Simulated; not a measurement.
**Si3N4: the cell at several levels of theory**

Aim: relax Si3N4, database structure with PBE and r2SCAN and see how far the functionals disagree on the cell.

Program: an electronic-structure code. PAW datasets, plane waves, zero pressure. Computed at 0 K without zero-point motion; spin polarisation is off.

**1. The system as given**

The symmetry is P31c (No. 159, trigonal); conventional cell a = 7.752 Å, c = 5.619 Å, 10.44 Å³ an atom. Around Si lie 4 N at 1.73–1.75 Å; around Si lie 4 N at 1.72–1.74 Å; around N lie 3 Si at 1.74–1.75 Å; around N lie 3 Si at 1.73 Å; around N lie 3 Si at 1.72–1.74 Å.

Coordinates:

```xyz
28
Lattice="7.7522 0.0000 0.0000 -3.8761 6.7136 0.0000 0.0000 0.0000 5.6189" Properties=species:S:1:pos:R:3 pbc="T T T"
Si   -1.5734    3.8240    1.1035
Si    0.2223    6.1642    1.1035
Si    6.4357    1.1224    5.5541
Si    4.0984    0.5494    3.9130
Si   -0.3138    1.7014    2.7447
Si   -2.2458    6.1347    2.7447
Si    1.3511    3.4390    1.1035
Si    2.5596    5.5912    2.7447
Si    5.2272    3.2746    3.9130
Si    2.3027    2.8896    3.9130
Si    3.5623    5.0123    5.5541
Si    1.6303    0.5789    5.5541
N     1.1586    2.6183    2.6356
N    -2.1879    4.4011    2.6356
N     1.6882    2.3125    5.4451
N     1.0293    6.4078    2.6356
N     0.0000    0.0000    5.5571
N     6.5042    2.1130    4.1290
N     0.0000    0.0000    2.7477
N     3.8761    2.2379    3.6003
N     2.6281    4.6006    1.3196
N     4.9054    0.3058    5.4451
N     5.0347    4.0953    5.4451
N     0.0000    4.4758    0.7908
N    -1.2059    2.1373    1.3196
N     2.4539    0.0243    4.1290
N     2.6702    4.5763    4.1290
N    -1.4222    6.6893    1.3196
```

**2. Relaxation with PBE**

input.yaml reads:

```yaml
crystal:
  lattice:
    - [7.7522441986, 0.0, 0.0]
    - [-3.8761220993, 6.7136404124, 0.0]
    - [0.0, 0.0, 5.6188519591]
  atoms:
    - { symbol: Si, position: [0.08183856, 0.56959356, 0.19639718] }
    - { symbol: Si, position: [0.487755, 0.91816144, 0.19639718] }
    - { symbol: Si, position: [0.91376937, 0.16718716, 0.98847927] }
    - { symbol: Si, position: [0.56959356, 0.08183856, 0.69639718] }
    - { symbol: Si, position: [0.08623063, 0.25341779, 0.48847927] }
    - { symbol: Si, position: [0.16718716, 0.91376937, 0.48847927] }
    - { symbol: Si, position: [0.43040644, 0.512245, 0.19639718] }
    - { symbol: Si, position: [0.74658221, 0.83281284, 0.48847927] }
    - { symbol: Si, position: [0.91816144, 0.487755, 0.69639718] }
    - { symbol: Si, position: [0.512245, 0.43040644, 0.69639718] }
    - { symbol: Si, position: [0.83281284, 0.74658221, 0.98847927] }
    - { symbol: Si, position: [0.25341779, 0.08623063, 0.98847927] }
    - { symbol: "N", position: [0.34445222, 0.39000089, 0.46906888] }
    - { symbol: "N", position: [0.04554867, 0.65554778, 0.46906888] }
    - { symbol: "N", position: [0.39000089, 0.34445222, 0.96906888] }
    - { symbol: "N", position: [0.60999911, 0.95445133, 0.46906888] }
    - { symbol: "N", position: [0.0, 0.0, 0.98900807] }
    - { symbol: "N", position: [0.99637858, 0.31473305, 0.73484545] }
    - { symbol: "N", position: [0.0, 0.0, 0.48900807] }
    - { symbol: "N", position: [0.66666667, 0.33333333, 0.64074727] }
    - { symbol: "N", position: [0.68164553, 0.68526695, 0.23484545] }
    - { symbol: "N", position: [0.65554778, 0.04554867, 0.96906888] }
    - { symbol: "N", position: [0.95445133, 0.60999911, 0.96906888] }
    - { symbol: "N", position: [0.33333333, 0.66666667, 0.14074727] }
    - { symbol: "N", position: [0.00362142, 0.31835447, 0.23484545] }
    - { symbol: "N", position: [0.31835447, 0.00362142, 0.73484545] }
    - { symbol: "N", position: [0.68526695, 0.68164553, 0.73484545] }
    - { symbol: "N", position: [0.31473305, 0.99637858, 0.23484545] }
kpoints:
  mp_grid: { grid: [6, 6, 4] }
hamiltonian:
  xc: pbe
scf:
  occupations: { method: fermi_dirac, width: 0.02 }
relax:
  f_tol: 0.005
  cell: {}
```

The program printed:

```text
Engine: dft, x86_64-unknown-linux-gnu
Pseudopotentials: kind: paw
Pseudopotential: Si, paw, valence charge 4, recommended cutoff 420 eV (normal), Si.paw
Pseudopotential: N, paw, valence charge 5, recommended cutoff 420 eV (normal), N.paw
Functional definition: PBE
  parameter kappa = 0.804
  parameter beta = 0.06672455060314922
  exchange = pbe_x(kappa = kappa, mu = beta*pi^2/3)
  correlation = pbe_c(beta = beta)
Crystal: 28 atoms, lattice volume = 292.438 Å³
Basis set: ecut = 420 eV, 5689 PW (Γ), exchange–correlation on 108×108×80 points (8 copies of the dense FFT grid, shifted against one another)
Bands: 92, of which v1, the nominal top of the filled ones, is band 64 counted from 1 (63 counted from 0)
Symmetry: 6 space group operations
Space group: P31c (ITA 159), of the structure as read, at distance tolerance 6.6e-5 Å
k-points: 24 of 144 (time reversal used)
Non-local potential: Si, projectors of the file, l = 0: 2, l = 1: 2, l = 2: 2
Non-local potential: N, projectors of the file, l = 0: 2, l = 1: 2, l = 2: 1
PAW form: soft (Blöchl's): semilocal exchange-correlation on the pseudo side does not see the compensation charge
PAW one-centre angular grid: Si, 110 points (default); XC on 64 Gauss nodes
PAW one-centre angular grid: N, 110 points (default); XC on 64 Gauss nodes
Initial density: superposition of atomic densities (neutral atoms: chi_scale 0, normalization atom), corrected by the library's trained network
Initial wavefunctions: pseudopotential atomic-orbital guess
Functional: x = pbe(κ = 0.804, μ = 0.2195149727645171), c = pbe(β = 0.06672455060314922)
SCF iter   1: F=—  HF=-13803.495874 eV  |F-HF|=—  |Δ(HF+E_count)|=         —  Δρ=2.10e-3  dr2=1.37e-2  ethr=1.77e-3  ⟨swp⟩=7.0  Hψ=11360  notcnv=0  defer=77
preconditioner: auto → Resta (q_TF=auto, 2.377 Å⁻¹)  ε∞=3.9  [insulator: Δε(μ)=4.744 eV  Ē_g=14.355 eV  σ=0.020 eV  W_gap=1.00  n_scr=58 (ndim 8)  ℏωp=24.6 eV  f_vac=0.029  D(μ)=0.00/eV (n_scr^D=0)  ε∞_Penn≈3.9]
SCF iter   2: F=—  HF=-13803.498601 eV  |F-HF|=—  |Δ(HF+E_count)|=   2.73e-3  Δρ=1.18e-3  dr2=3.79e-3  ethr=1.07e-5  ⟨swp⟩=2.3  Hψ=4157  notcnv=0  defer=408
SCF iter   3: F=—  HF=-13803.499137 eV  |F-HF|=—  |Δ(HF+E_count)|=   5.36e-4  Δρ=3.51e-4  dr2=5.42e-4  ethr=2.96e-6  ⟨swp⟩=2.5  Hψ=3270  notcnv=0  defer=408
SCF iter   4: F=—  HF=-13803.498897 eV  |F-HF|=—  |Δ(HF+E_count)|=   2.40e-4  Δρ=1.17e-4  dr2=4.62e-5  ethr=4.23e-7  ⟨swp⟩=2.0  Hψ=3044  notcnv=0  defer=408
SCF iter   5: F=—  HF=-13803.499515 eV  |F-HF|=—  |Δ(HF+E_count)|=   6.18e-4  Δρ=4.14e-5  dr2=8.46e-6  ethr=3.61e-8  ⟨swp⟩=2.1  Hψ=3089  notcnv=0  defer=408
SCF iter   6: F=—  HF=-13803.499521 eV  |F-HF|=—  |Δ(HF+E_count)|=   5.94e-6  Δρ=1.77e-5  dr2=1.09e-6  ethr=6.61e-9  ⟨swp⟩=2.2  Hψ=3435  notcnv=0  defer=408
SCF iter   7: F=—  HF=-13803.499522 eV  |F-HF|=—  |Δ(HF+E_count)|=   9.94e-7  Δρ=7.24e-6  dr2=2.13e-7  ethr=8.53e-10  ⟨swp⟩=2.1  Hψ=3196  notcnv=0  defer=408
SCF iter   8: F=-13803.499522 eV  HF=-13803.499522 eV  |F-HF|=7.55e-9  |Δ(HF+E_count)|=   2.22e-7  Δρ=2.79e-6  dr2=2.46e-8  ethr=7.81e-11  ⟨swp⟩=5.0  Hψ=7123  notcnv=0
SCF 1 converged in 8 iterations: F = -13803.499522 eV  dr2 = 2.46e-8
relax step   1: F+E_penalty+E_count = -13803.49952189 eV  Δ(F+E_penalty+E_count) = +0.000e0 eV  max|allowed force component| = 1.426e-1 eV/Å  Δτ_max = 0.0000 Å  P = +5.682 GPa  Ω = 292.438 Å³  (8 SCF iters, dr2 threshold 1.00e-7 eV, accepted)
[... from here on, the SCF cycles and remarks between the steps are left out ...]
relax step   2: F+E_penalty+E_count = -13803.57764512 eV  Δ(F+E_penalty+E_count) = -7.812e-2 eV  max|allowed force component| = 7.928e-2 eV/Å  Δτ_max = 0.0022 Å  P = +2.767 GPa  Ω = 295.784 Å³  energy of the carried Pulay correction = -9.667e-3 eV  (6 SCF iters, dr2 threshold 2.80e-6 eV, accepted)
relax step   3: F+E_penalty+E_count = -13803.59730680 eV  Δ(F+E_penalty+E_count) = -1.966e-2 eV  max|allowed force component| = 1.343e-2 eV/Å  Δτ_max = 0.0027 Å  P = +0.080 GPa  Ω = 299.008 Å³  energy of the carried Pulay correction = -1.888e-2 eV  (5 SCF iters, dr2 threshold 2.80e-6 eV, accepted)
relax step   4: F+E_penalty+E_count = -13803.59718117 eV  Δ(F+E_penalty+E_count) = +1.256e-4 eV  max|allowed force component| = 2.469e-3 eV/Å  Δτ_max = 0.0014 Å  P = +0.001 GPa  Ω = 299.085 Å³  energy of the carried Pulay correction = -1.910e-2 eV  (6 SCF iters, dr2 threshold 1.77e-8 eV, accepted)
relax step   5: F+E_penalty+E_count = -13803.61904502 eV  Δ(F+E_penalty+E_count) = -2.186e-2 eV  max|allowed force component| = 2.419e-3 eV/Å  Δτ_max = 0.0000 Å  P = +0.126 GPa  Ω = 299.085 Å³  stress off target by 1.38e-1 GPa  SCF on the basis re-selected at this cell (its energy is not comparable with the rows above)  (6 SCF iters)
relax step   6: F+E_penalty+E_count = -13803.61862570 eV  Δ(F+E_penalty+E_count) = +4.193e-4 eV  max|allowed force component| = 5.202e-4 eV/Å  Δτ_max = 0.0007 Å  P = +0.001 GPa  Ω = 299.258 Å³  energy of the carried Pulay correction = -4.960e-4 eV  (5 SCF iters, dr2 threshold 4.78e-8 eV, accepted)
relax step   7: F+E_penalty+E_count = -13803.61912666 eV  Δ(F+E_penalty+E_count) = -5.010e-4 eV  max|allowed force component| = 5.226e-4 eV/Å  Δτ_max = 0.0000 Å  P = +0.003 GPa  Ω = 299.258 Å³  stress off target by 3.48e-3 GPa  SCF on the basis re-selected at this cell (its energy is not comparable with the rows above)  (5 SCF iters)
basis re-selected at this cell: Δ(F+E_penalty+E_count) = -5.010e-4 eV, ΔP = +0.001 GPa vs the last step (what re-selecting the basis moved, of the pressure what is left beyond the Pulay correction that the steps carried, after the strain that the cell walked since its last selection, with what the two solves' SCF thresholds leave and, on support functions, any second-order correction that the steps lacked; it is no measure of the basis error at this ecutwfc). This SCF's stress stands 3.48e-3 GPa from its target on what of the cell is left free (relax.cell.stress_tol is 5.00e-2 GPa) and its largest allowed force component is 5.23e-4 eV/Å (relax.f_tol is 5.00e-3 eV/Å): within both
SCF converged after 5 iterations
Free energy (F): -13803.619127 eV
Harris-Foulkes:  -13803.619127 eV  (|F-HF|=3.75e-10)
Internal energy: -13803.619127 eV  (E = F + TS)
E sigma→0 (E₀):  -13803.619127 eV
Fermi energy:    10.089387 eV
--- Per-component energies (eV) ---
  E_band       = 87.652401
  E_kinetic    = 2691.623268
  E_local      = -4330.170723  (includes V_loc(G=0)·N_el)
  E_nonlocal   = 1016.483834
  E_hartree    = 1438.196344
  E_xc         = -1650.989724
  E_vxc        = -1820.287666  (∫ρ·V_xc dr)
  E_paw        = -8199.242928  (= ΣΔE_a)
  E_vpaw       = -346.390955  (= ΣTr[D̂ρ^β])
  E_aug_tail   = 0.001663  (compensation charges beyond the density's cutoff)
  E_ewald      = -4769.520860
  E_smearing   = -0.000000  (= −TS)
  E_closure    = 0.000000  (closes the sum)
  Σ components = -13803.619127   (vs F -13803.619127, Δ=0.00e0)
--- Forces (eV/Å), atoms counted from 1 ---
  atom   1  Si     0.00009811     0.00011186    -0.00032160
  atom   2  Si     0.00004781    -0.00014090    -0.00032160
  atom   3  Si    -0.00010814    -0.00030046     0.00033172
  atom   4  Si     0.00004781     0.00014090    -0.00032160
  atom   5  Si     0.00031428    -0.00005658     0.00033172
  atom   6  Si    -0.00020614    -0.00024389     0.00033172
  atom   7  Si    -0.00014593     0.00002904    -0.00032160
  atom   8  Si    -0.00010814     0.00030046     0.00033172
  atom   9  Si    -0.00014593    -0.00002904    -0.00032160
  atom  10  Si     0.00009811    -0.00011186    -0.00032160
  atom  11  Si     0.00031428     0.00005658     0.00033172
  atom  12  Si    -0.00020614     0.00024389     0.00033172
  atom  13  N      0.00019930     0.00020409    -0.00003173
  atom  14  N      0.00007709    -0.00027464    -0.00003173
  atom  15  N      0.00007709     0.00027464    -0.00003173
  atom  16  N     -0.00027640     0.00007056    -0.00003173
  atom  17  N      0.00000000    -0.00000000    -0.00006191
  atom  18  N     -0.00023981     0.00010824    -0.00013178
  atom  19  N     -0.00000000     0.00000000    -0.00006191
  atom  20  N      0.00000000    -0.00000000     0.00052264
  atom  21  N     -0.00023981    -0.00010824    -0.00013178
  atom  22  N     -0.00027640    -0.00007056    -0.00003173
  atom  23  N      0.00019930    -0.00020409    -0.00003173
  atom  24  N      0.00000000     0.00000000     0.00052264
  atom  25  N      0.00002616     0.00026180    -0.00013178
  atom  26  N      0.00021364     0.00015356    -0.00013178
  atom  27  N      0.00002616    -0.00026180    -0.00013178
  atom  28  N      0.00021364    -0.00015356    -0.00013178
  max |Σ_I F_I| component: 1.09e-6 eV/Å
--- Stress (GPa, compression-positive) ---
        0.003479       0.000000      -0.000000
       -0.000000       0.003479       0.000000
       -0.000000       0.000000       0.001433
  P = ⅓ Tr σ = 0.0028 GPa (0.028 kbar)
--- Band table (eV; the first three rows and the last of 24) ---
  k-point 0: bands = ["-10.1928", "-8.6538", "-8.6538", "-8.1967", "-8.1967", "-8.1523", "-8.1196", "-7.7593", "-6.9456", "-6.9456", "-6.7553", "-6.7553", "-6.5904", "-6.5616", "-6.4975", "-6.4079", "-1.5674", "-1.5674", "-1.1268", "-1.1268", "0.1895", "0.1953", "0.1953", "0.2944", "0.5297", "0.8821", "0.8821", "1.5284", "1.7624", "1.7624", "1.9425", "2.1916", "2.5100", "2.5100", "2.6925", "2.6925", "3.4309", "3.4309", "3.4837", "3.4837", "3.9249", "3.9249", "3.9734", "4.0374", "4.1405", "4.1405", "4.6775", "4.9237", "4.9237", "5.3292", "5.7255", "5.7255", "5.7871", "6.1778", "6.2229", "6.5419", "6.5419", "6.5602", "6.5602", "7.0122", "7.0122", "7.0506", "7.3758", "7.6755", "12.3983", "12.3983", "12.5228", "12.9860", "12.9860", "13.3627", "13.3627", "13.4468", "13.6830", "13.6830", "14.1897", "14.3099", "14.4851", "14.4851", "14.9815", "15.4138", "15.4299", "15.4508", "15.4508", "15.8673", "15.8673", "16.2864", "16.3741", "16.3741", "16.4916", "16.7681", "16.9048", "16.9048"]
[... 3 lines left out ...]
--- Relaxed structure (5 steps of the walk, 5 accepted, 2 SCFs on fresh bases) ---
  F+E_penalty+E_count = -13803.61912666 eV   max|allowed force component| = 5.226e-4 eV/Å   (the final SCF, on the basis selected at the relaxed cell)
  cell:  # Å, volume = 299.2581 Å³
    - [7.811914782689721, 0.0, -1.9490326231729677e-33]
    - [-3.9059573913448604, 6.76531665400849, -6.441360688436769e-35]
    - [-2.064820425164919e-33, -8.695123732002144e-34, 5.662397422003493]
  atoms:
    - { symbol: Si, position: [0.08244795284064171, 0.5703030415212607, 0.19660522930400523] }
    - { symbol: Si, position: [0.48785508868061883, 0.9175520471593581, 0.19660522930400523] }
    - { symbol: Si, position: [0.91381895222123, 0.16727911430899825, 0.9883397586369931] }
    - { symbol: Si, position: [0.5703030415212608, 0.08244795284064173, 0.6966052293040053] }
    - { symbol: Si, position: [0.08618104777876995, 0.25346016208776817, 0.48833975863699297] }
    - { symbol: Si, position: [0.16727911430899822, 0.9138189522212299, 0.48833975863699297] }
    - { symbol: Si, position: [0.42969695847873934, 0.512144911319381, 0.19660522930400523] }
    - { symbol: Si, position: [0.7465398379122317, 0.8327208856910017, 0.48833975863699297] }
    - { symbol: Si, position: [0.9175520471593581, 0.48785508868061883, 0.6966052293040053] }
    - { symbol: Si, position: [0.512144911319381, 0.42969695847873934, 0.6966052293040053] }
    - { symbol: Si, position: [0.8327208856910018, 0.7465398379122318, 0.9883397586369931] }
    - { symbol: Si, position: [0.2534601620877683, 0.08618104777876998, 0.9883397586369931] }
    - { symbol: N, position: [0.3445477451527158, 0.39003702694333203, 0.4693524630782858] }
    - { symbol: N, position: [0.045489281790616176, 0.6554522548472841, 0.4693524630782858] }
    - { symbol: N, position: [0.390037026943332, 0.34454774515271575, 0.9693524630782854] }
    - { symbol: N, position: [0.6099629730566679, 0.9545107182093838, 0.4693524630782858] }
    - { symbol: N, position: [2.084187212320344e-21, -5.767587148230431e-22, 0.9890147048094367] }
    - { symbol: N, position: [0.9957483776891666, 0.31457277242682125, 0.7344613123888338] }
    - { symbol: N, position: [2.084187212320319e-21, -5.7675871482304315e-22, 0.4890147048094368] }
    - { symbol: N, position: [0.6666666666666666, 0.33333333333333337, 0.6408366849662109] }
    - { symbol: N, position: [0.6811756052623452, 0.6854272275731786, 0.23446131238883378] }
    - { symbol: N, position: [0.655452254847284, 0.04548928179061618, 0.9693524630782854] }
    - { symbol: N, position: [0.9545107182093837, 0.6099629730566679, 0.9693524630782854] }
    - { symbol: N, position: [0.3333333333333333, 0.6666666666666665, 0.14083668496621088] }
    - { symbol: N, position: [0.0042516223108334805, 0.3188243947376548, 0.23446131238883378] }
    - { symbol: N, position: [0.3188243947376548, 0.004251622310833484, 0.7344613123888338] }
    - { symbol: N, position: [0.6854272275731788, 0.6811756052623452, 0.7344613123888338] }
    - { symbol: N, position: [0.31457277242682125, 0.9957483776891666, 0.23446131238883378] }
```

It took 8.3 s on 1 × NVIDIA H100 80GB HBM3 with 4 threads of AMD EPYC 7R13 (Zen 3), shared host; peak host memory 1.3 GiB.

The steps:

| step | energy change (meV/atom) | largest force (eV/Å) | pressure (GPa) | volume (Å³/atom) |
| --- | --- | --- | --- | --- |
| 1 | 0.0 | 0.1426 | 5.68 | 10.444 |
| 2 | -2.8 | 0.0793 | 2.77 | 10.564 |
| 3 | -3.5 | 0.0134 | 0.08 | 10.679 |
| 4 | -3.5 | 0.0025 | 0.00 | 10.682 |
| 5 | -4.3 | 0.0024 | 0.13 | 10.682 |
| 6 | -4.3 | 0.0005 | 0.00 | 10.688 |
| 7 | -4.3 | 0.0005 | 0.00 | 10.688 |

Step 5 solves the same cell on a plane-wave basis chosen anew, so the energy can jump there without a move.

The table lists every geometry solved, with passes on a fresh basis, whose energies don't compare exactly with the rows above.

```
                       before   after   change
                a (Å)   7.752   7.812  +0.77 %
                c (Å)   5.619   5.662  +0.77 %
     volume (Å³/atom)  10.444  10.688  +2.33 %
shortest distance (Å)   1.720   1.734  +0.81 %
          space group    P31c    P31c     same
```

[end of part 1 of 2]
